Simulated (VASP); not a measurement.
# AlCu3 (Fm-3m) in VASP: notebook

The runs below take AlCu3 through single point, with PBE.

Program: VASP 6.6.1. These are calculated values, not measurements. Logs are shortened: lines on timing, memory, paths and dates and some standing lists are left out, and cuts for length are marked.

**1. Starting point**

Symmetry: Fm-3m, No. 225, cubic system. Conventional cell: a = 5.776 Å, b = 5.776 Å, c = 5.776 Å, α = 90.00°, β = 90.00°, γ = 90.00°. Around Cu (site symmetry -43m) lie 4 Al at 2.50 Å and 4 Cu at 2.50 Å. Around Cu (site symmetry m-3m) lie 8 Cu at 2.50 Å. Around Al (site symmetry m-3m) lie 8 Cu at 2.50 Å.

The cell comes from a database or a generator and needn't be the stable form of this composition.

**2. Single point, PBE**

File INCAR:

```
  PREC = Accurate
  ENCUT = 450
  EDIFF = 1E-6
  ISMEAR = 0
  SIGMA = 0.02
  LREAL = F
  LASPH = T
  NELM = 100
  ALGO = Normal
  ISIF = 2
  LWAVE = F
  LCHARG = F
  GGA = PE
  NBANDS = 26
  ADDGRID = F
```

File KPOINTS:

```
Automatic mesh
0
Gamma
  7 7 7
```

File POSCAR:

```
AlCu3
1.0
    0.0000000000      2.8880109880      2.8880109880
    2.8880109880      0.0000000000      2.8880109880
    2.8880109880      2.8880109880      0.0000000000
Cu Al
3 1
Direct
    0.7500000000      0.7500000000      0.7500000000
    0.2500000000      0.2500000000      0.2500000000
    0.5000000000      0.5000000000      0.5000000000
    0.0000000000      0.0000000000      0.0000000000
```

Potentials or basis: VASP PAW PBE potentials, release 64 (Cu, Al).

Run with:

```sh
$ cat potpaw_PBE.64/Cu/POTCAR potpaw_PBE.64/Al/POTCAR > POTCAR
$ mpirun -np 1 vasp_std > vasp.out
```

OUTCAR:

```text
PREC = Accurate
   ENCUT = 450
   EDIFF = 1E-6
   ISMEAR = 0
   LREAL = F
   LASPH = T
   NELM = 100
   ISIF = 2
   GGA = PE

 Found     20 irreducible k-points:

 Following reciprocal coordinates:
            Coordinates               Weight
  0.000000  0.000000  0.000000      1.000000
  0.142857  0.000000  0.000000      8.000000
  0.285714  0.000000  0.000000      8.000000
  0.428571  0.000000  0.000000      8.000000
  0.142857  0.142857  0.000000      6.000000
  0.285714  0.142857  0.000000     24.000000
   k-points           NKPTS =     20   k-points in BZ     NKDIM =     20   number of bands    NBANDS=     26
   number of dos      NEDOS =    301   number of ions     NIONS =      4
   total plane-waves  NPLWV =  21952
   dimension x,y,z NGX =    28 NGY =   28 NGZ =   28
   dimension x,y,z NGXF=    56 NGYF=   56 NGZF=   56
   ions per type =               3   1
   NGX,Y,Z   is equivalent  to a cutoff of  11.40, 11.40, 11.40 a.u.
   NGXF,Y,Z  is equivalent  to a cutoff of  22.79, 22.79, 22.79 a.u.
 SYSTEM =  unknown system
   PREC   = accura    normal or accurate (medium, high low for compatibility)
   ISTART =      0    job   : 0-new  1-cont  2-samecut
   ICHARG =      2    charge: 1-file 2-atom 10-const
   ISPIN  =      1    spin polarized calculation?
   LNONCOLLINEAR =      F non collinear calculations
   LSORBIT =      F    spin-orbit coupling
   LASPH  =      T    aspherical Exc in radial PAW
   ENCUT  =  450.0 eV  33.07 Ry    5.75 a.u.   7.06  7.06  7.06*2*pi/ulx,y,z
   NELM   =    100;   NELMIN=  2; NELMDL= -5     # of ELM steps
   EDIFF  = 0.1E-05   stopping-criterion for ELM
   LREAL  =      F    real-space projection
   EDIFFG = 0.1E-04   stopping-criterion for IOM
   NSW    =      0    number of steps for IOM
   IBRION =     -1    ionic relax: 0-MD 1-quasi-New 2-CG
   NFREE  =      0    steps in history (QN), initial steepest desc. (CG)
   ISIF   =      2    stress and relaxation
   ISYM   =      2    0-nonsym 1-usesym 2-fastsym
   POTIM  = 0.5000    time-step for ionic-motion
   TEBEG  =    0.0;   TEEND  =   0.0 temperature during run
   PSTRESS=    0.0 pullay stress
   NELECT =      36.0000    total number of electrons
   NUPDOWN=      -1.0000    fix difference up-down
   EMIN   =  10.00;   EMAX   =-10.00  energy-range for DOS
   EFERMI =   0.00;   METHOD = LEGACY
   ISMEAR =     0;   SIGMA  =   0.02  broadening in eV -4-tet -1-fermi 0-gaus
   EFERMI_NEDOS =   21; number of points for ismear=-14 and -15
   IALGO  =     38    algorithm
   IMIX   =      4    mixing-type and parameters
     AMIX     =   0.40;   BMIX     =  1.00
     AMIX_MAG =   1.60;   BMIX_MAG =  1.00
  volume/ion in A,a.u.               =      12.04        81.28
  Fermi-wavevector in a.u.,A,eV,Ry     =   1.485594  2.807366 30.027919  2.206990
  Thomas-Fermi vector in A             =   2.598986
   LORBIT       =      0    0 simple, 1 ext, 2 COOP (PROOUT), +10 PAW based schemes
   GGA     = PE    functional components
   LHFCALC =     F    Hartree Fock is set to
   AEXX    =    0.0000 exact exchange contribution
   IVDW    =     0    specifies the selected vdW correction
   LEPSILON=     F    determine dielectric tensor
   LRPA    =     F    only Hartree local field effects (RPA)
 non-spin polarized calculation
 Gauss-broadening in eV      SIGMA  =   0.02
  energy-cutoff  :      450.00
  volume of cell :       48.18
 maximum number of plane-waves:      1051
   NGX = 15   NGY = 15   NGZ = 15

 number of electron      35.9999963 magnetization

 Free energy of the ion-electron system (eV)
  ---------------------------------------------------
  ext. energy  EPLUGINS =         0.00000000
  ---------------------------------------------------
  free energy    TOTEN  =       -15.58245121 eV

  energy without entropy =      -15.58195673  energy(sigma->0) =      -15.58220397

 E-fermi :   8.8544     XC(G=0): -12.3259

 val. band max:        8.5694092682   @ k =   0.2857   0.2857   0.0000
 cond. band min:       8.8680323145   @ k =  -0.2857   0.1429   0.0000
 fundamental gap:      0.2986230463
 Fermi energy:         8.8543509075

 k-point     1 :       0.0000    0.0000    0.0000
  band No.  band energies     occupation
      1      -1.9211      2.00000
      2       3.9705      2.00000
      3       3.9705      2.00000
      4       4.0556      2.00000
      5       4.0556      2.00000
      6       4.0556      2.00000
[... 18 lines left out ...]
     25      15.5502      0.00000
     26      15.5502      0.00000

 k-point     2 :       0.1429    0.0000    0.0000
  band No.  band energies     occupation
      1      -1.6389      2.00000
      2       3.9308      2.00000
      3       3.9308      2.00000
      4       3.9427      2.00000
      5       4.2150      2.00000
      6       4.2150      2.00000
[... 18 lines left out ...]
     25      15.0543      0.00000
     26      15.6438      0.00000

 k-point     3 :       0.2857    0.0000    0.0000
  band No.  band energies     occupation
      1      -0.8118      2.00000
      2       3.4658      2.00000
      3       3.9841      2.00000
      4       3.9841      2.00000
      5       4.4494      2.00000
      6       4.4494      2.00000
[... 18 lines left out ...]
     25      16.3293      0.00000
     26      17.3194      0.00000

 k-point     4 :       0.4286    0.0000    0.0000
  band No.  band energies     occupation
      1       0.4774      2.00000
      2       2.1472      2.00000
      3       4.0851      2.00000
      4       4.0851      2.00000
      5       4.5424      2.00000
      6       4.5871      2.00000
[... 18 lines left out ...]
     25      18.4414      0.00000
     26      19.7957      0.00000

 k-point     5 :       0.1429    0.1429    0.0000
  band No.  band energies     occupation
      1      -1.5453      2.00000
      2       3.6921      2.00000
      3       4.0766      2.00000
      4       4.1665      2.00000
      5       4.1665      2.00000
      6       4.1775      2.00000
[... 18 lines left out ...]
     25      16.7552      0.00000
     26      16.7553      0.00000

 k-point     6 :       0.2857    0.1429    0.0000
  band No.  band energies     occupation
      1      -0.9019      2.00000
      2       3.4661      2.00000
      3       4.0827      2.00000
      4       4.1421      2.00000
      5       4.3677      2.00000
      6       4.4115      2.00000
[... 18 lines left out ...]
     25      17.5967      0.00000
     26      17.9970      0.00000

 [... further k-points ...]
[... 5 lines left out ...]
  --------------------------------------------------------------------------------------
  -------------------------------------------------------------------------------------
  Total        1.6989850      1.6989850      1.6989850      0.0000000      0.0000000      0.0000000
  in kB       56.5032737     56.5032737     56.5032737      0.0000000      0.0000000      0.0000000
  external PRESSURE =      56.5032737 kB  Pullay stress =       0.0000000 kB

 VOLUME and BASIS-vectors are now :
 -----------------------------------------------------------------------------
  energy-cutoff  :      450.00
  volume of cell :       48.18
      direct lattice vectors                 reciprocal lattice vectors
     0.000000000  2.888010988  2.888010988    -0.173129535  0.173129535  0.173129535
     2.888010988  0.000000000  2.888010988     0.173129535 -0.173129535  0.173129535
     2.888010988  2.888010988  0.000000000     0.173129535  0.173129535 -0.173129535

 POSITION                                       TOTAL-FORCE (eV/Angst)
 -----------------------------------------------------------------------------------
      4.33202      4.33202      4.33202         0.000000      0.000000      0.000000
      1.44401      1.44401      1.44401        -0.000000     -0.000000     -0.000000
      2.88801      2.88801      2.88801        -0.000000      0.000000     -0.000000
      0.00000      0.00000      0.00000        -0.000000      0.000000     -0.000000
 -----------------------------------------------------------------------------------
    total drift:                                0.000000      0.000000      0.000000

  FREE ENERGIE OF THE ION-ELECTRON SYSTEM (eV)
  ---------------------------------------------------
  free  energy   TOTEN  =       -15.5824512070 eV

  energy  without entropy=      -15.5819567334  energy(sigma->0) =      -15.58220397
```

stdout:

```text
POSCAR found type information on POSCAR CuAl
 POSCAR found :  2 types and       4 ions
 scaLAPACK will be used
 LDA part: xc-table for (Slater+PW92), standard interpolation
 POSCAR, INCAR and KPOINTS ok, starting setup
 FFT: planning ... GRIDC
 FFT: planning ... GRID_SOFT
 FFT: planning ... GRID
 WAVECAR not read
 entering main loop
```

Run time: 22 s. Hardware: 1 thread of Intel Xeon Platinum 8259CL at 2.50GHz (Skylake/Cascade Lake), shared host; peak memory 0.15 GiB.

These settings aren't checked as converged: the numbers below hold their error.

Results:

```
Free energy            : -15.5825 eV
Pressure               : 5.7 GPa
Band gap on the k mesh : none (metal or under the smearing width)
```

**3. Single point, PBE**

INCAR is that of step 2.

KPOINTS is that of step 2.

File POSCAR:

```
AlCu3
1.0
    0.0000000000      2.8880109880      2.8880109880
    2.8880109880      0.0000000000      2.8880109880
    2.8880109880      2.8880109880      0.0000000000
Cu Al
3 1
Direct
    0.7356810000      0.7300070000      0.7614400000
    0.2731870000      0.2520390000      0.2306780000
    0.5098200000      0.5036970000      0.4975940000
   -0.0032560000      0.0106290000     -0.0174080000
```

Potentials or basis: VASP PAW PBE potentials, release 64 (Cu, Al).

Run with:

```sh
$ cat potpaw_PBE.64/Cu/POTCAR potpaw_PBE.64/Al/POTCAR > POTCAR
$ mpirun -np 1 vasp_std > vasp.out
```

Run time: 2.5 min. Hardware: 1 thread of Intel Xeon Platinum 8259CL at 2.50GHz (Skylake/Cascade Lake), shared host; peak memory 0.26 GiB.

The run converged, but some of its settings lie outside the range that counts as converged, so its numbers aren't taken as properties of the crystal.

What came out:

```yaml
Free_energy: -15.4885 eV
Pressure: 6.7 GPa
Largest_force: 0.953 eV/Å
Band_gap_on_the_k_mesh: none (metal or under the smearing width)
```

**4. Single point, PBE**

Edit INCAR of step 3 so:

```diff
@@ -3,4 +3,4 @@
   EDIFF = 1E-6
-  ISMEAR = 0
-  SIGMA = 0.02
+  ISMEAR = -5
+  SIGMA = 0.1
   LREAL = F
```

KPOINTS is that of step 3.

File POSCAR:

```
AlCu3
1.0
    0.0000000000      2.8880109880      2.8880109880
    2.8880109880      0.0000000000      2.8880109880
    2.8880109880      2.8880109880      0.0000000000
Cu Al
3 1
Direct
    0.7500000000      0.7500000000      0.7500000000
    0.2500000000      0.2500000000      0.2500000000
    0.5000000000      0.5000000000      0.5000000000
    0.0000000000      0.0000000000      0.0000000000
```

Run with:

```sh
$ cat potpaw_PBE.64/Cu/POTCAR potpaw_PBE.64/Al/POTCAR > POTCAR
$ mpirun -np 1 vasp_std > vasp.out
```

It took 22 s on 1 thread of Intel Xeon Platinum 8259CL at 2.50GHz (Skylake/Cascade Lake), shared host; peak memory 0.16 GiB.

These settings aren't checked as converged: the numbers below hold their error.

What came out:

- Free energy: -15.5506 eV
- Pressure: 5.9 GPa
- Band gap on the k mesh: none (metal or under the smearing width)

Caveat: tetrahedron occupations give inexact forces and stress in metals.

**5. For comparison**

An earlier run on the cell as given: functional PBEsol; potentials or basis VASP PAW PBE potentials, release 64 (Cu, Al); cutoff 520 eV; k mesh 8 × 8 × 8; occupations fermi-dirac, width 0.05 eV; no spin polarisation.

- Pressure: 0.0 GPa
- Band gap on the k mesh: none (metal or under the smearing width)
